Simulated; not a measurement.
## VW: enthalpy against pressure

VW, Cmmm, a = 3.097 Å, b = 4.448 Å, c = 4.300 Å. The structure is a Materials Project entry; whether it is the stable form wasn't checked. The program: PBE, PAW, 420 eV, Γ-centred 16×16×10 mesh on 2 atoms, Gaussian smearing 0.10 eV; no spin polarisation. Cell and atoms are relaxed at each pressure, and no other structure is tried, so the rows at high pressure may lie past a change of phase. y is the enthalpy over the state at zero pressure; there V0 = 14.807 Å³/atom. The pressures are the targets, met within 0.02 GPa.

| P (GPa) | y (eV/atom) |
| --- | --- |
| -1.0 | -0.0926 |
| 0.0 | 0.0000 |
| 1.0 | 0.0922 |
| 4.0 | 0.3666 |
| 12.0 | 1.0833 |
| 25.0 | ? |
| 50.0 | 4.2598 |
| 90.0 | 7.3033 |

**Question.** Fit y = c1 P + c2 P² + c3 P³ to the other rows, say what c1 and c2 mean, and predict the missing value.

**Answer.** Least squares on the rows shown. y = 0.092164 P − 0.00016058 P² + 4.2416×10⁻⁷ P³. Since dH/dP = V, c1 is V0: 0.092164 eV/GPa × 160.2 = 14.765 Å³ against 14.807; c2 = −V0/(2B0) gives B0 = 287 GPa, where a Birch–Murnaghan fit to the volumes of the same runs (not shown) gives 244 GPa: a cubic over this range folds the higher terms into c2. At P = 25.0 the fit asked for gives 2.2104 eV/atom. The run gave 2.2074 eV/atom, so the fit is 0.0030 eV/atom too high, 0.041 % of the span of the series, against an rms of 0.0003 eV/atom on the fitted rows. With a term in P⁴ added, a fit to the same known rows predicts 2.2075 eV/atom, so most of the miss is curvature that the known rows already hold.

The mesh isn't the same in all rows (16×16×10, 18×18×10). Spin–orbit coupling is left out, which can shift energies with elements as heavy as these.

Timing: 8 of the runs behind this (inputs of 2 atoms) took 22 s to 2.1 min of wall time each (median 28 s), on one thread of Intel Xeon Platinum 8259CL (Skylake/Cascade Lake), where recorded. Among them: PBE cell relaxation, 2.1 min. Launch command of the longest: `dft run input.yaml --threads 1 --pin off --max-ram 3072MiB --backend cpu --events-out ev --progress --plain --runs-dir out`. Some hosts were shared with other jobs. The program was a development build.
